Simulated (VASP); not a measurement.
A run of VASP 6.6.1 is set up as follows.

The input INCAR:

```
ALGO = Normal
EDIFF = 1E-6
ENCUT = 450
GGA = PS
ISIF = 2
ISMEAR = 0
ISPIN = 2
LASPH = T
LCHARG = F
LMAXMIX = 4
LORBIT = 11
LREAL = F
LWAVE = F
MAGMOM = 1 -1 0 0 0 0
NELM = 150
PREC = Accurate
SIGMA = 0.05
```

File KPOINTS:

```
k-points
0
Gamma
  8 8 2
```

POSCAR

```
TaS2
1.0
    3.3140005200      0.0000000000      0.0000000000
   -1.6570002600      2.8700086400      0.0000000000
    0.0000000000      0.0000000000     12.0969990500
Ta S
2 4
Direct
    0.0000000000      0.0000000000      0.2500000000
    0.0000000000      0.0000000000      0.7500000000
    0.3333333333      0.6666666667      0.1212000000
    0.6666666667      0.3333333333      0.6212000000
    0.3333333333      0.6666666667      0.3788000000
    0.6666666667      0.3333333333      0.8788000000
```

Potentials or basis: VASP PAW PBE potentials, release 64 (Ta_pv, S).

Launch:

```sh
$ cat potpaw_PBE.64/Ta_pv/POTCAR potpaw_PBE.64/S/POTCAR > POTCAR
$ mpirun -np 1 vasp_std > vasp.out
```

Question: Estimate the band gap on the k mesh.

Answer: None (metal or under the smearing width).

Question: Predict the largest force.

Answer: 0.087 eV/Å.

Question: What does it give for the net moment?

Answer: 0.00 μB per cell.

Forces on the atoms (eV/Å):
```
Ta   0.000  0.000  0.000
Ta   0.000  0.000  0.000
S    0.000  0.000  0.087
S    0.000  0.000  0.087
S    0.000  0.000 -0.087
S    0.000  0.000 -0.087
```

Caveat: the PAW data sets were made with another functional, which shifts forces and pressure a little. The run has no spin-orbit coupling, so splittings on Ta are missing.

Cost: the PBEsol single point behind this (6 atoms in its input) took 52 s of wall time on one MPI rank of Intel Xeon 6975P-C (Granite Rapids). The host was shared with other jobs.
